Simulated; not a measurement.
**YAu: how the k-point mesh moves the results**

Level of theory: DFT PBE, scalar-relativistic, plane waves, PAW.

```
CELL_PARAMETERS angstrom
3.55900 0.00000 0.00000
0.00000 3.55900 0.00000
0.00000 0.00000 3.55900
ATOMIC_POSITIONS crystal
Y 0.50000 0.50000 0.50000
Au 0.00000 0.00000 0.00000
```

The plane-wave cutoff is 420 eV and the occupation rule is Gaussian smearing, 0.1 eV. The spin treatment is unpolarised.

The atoms are held and the k-point mesh is swept. Energies are extrapolated to zero smearing and count from the reference run, 18×18×18. The cell isn't necessarily relaxed at this level. The meshes are Γ-centred. Spin–orbit coupling is left out. Pressure is positive in compression.

One run gave ΔE = 23.1 meV/atom and P = 2.66 GPa. Which k-point mesh did it use, of 1×1×1, 2×2×2, 4×4×4, 6×6×6, 8×8×8, 10×10×10, 12×12×12, 14×14×14, 16×16×16?

4×4×4. All runs:

| mesh | ΔE (meV/atom) | P (GPa) | irreducible points |
| --- | --- | --- | --- |
| 1×1×1 | -1161 | -9.25 | 1 |
| 2×2×2 | 68.7 | 1.89 | 4 |
| 4×4×4 | 23.1 | 2.66 | 10 |
| 6×6×6 | -1.36 | 3.86 | 20 |
| 8×8×8 | -1.85 | 3.44 | 35 |
| 10×10×10 | -1.41 | 3.82 | 56 |
| 12×12×12 | -4.22 | 3.59 | 84 |
| 14×14×14 | -0.97 | 3.73 | 120 |
| 16×16×16 | -2.53 | 3.65 | 165 |
| 18×18×18 | 0.00 | 3.68 | 220 |

Cost: 10 timed runs behind this (PBE single point; inputs of 2 atoms) took 0.35 to 3.8 s of wall time each (median 1 s), on 2 threads (processor not recorded). The program was a development build.
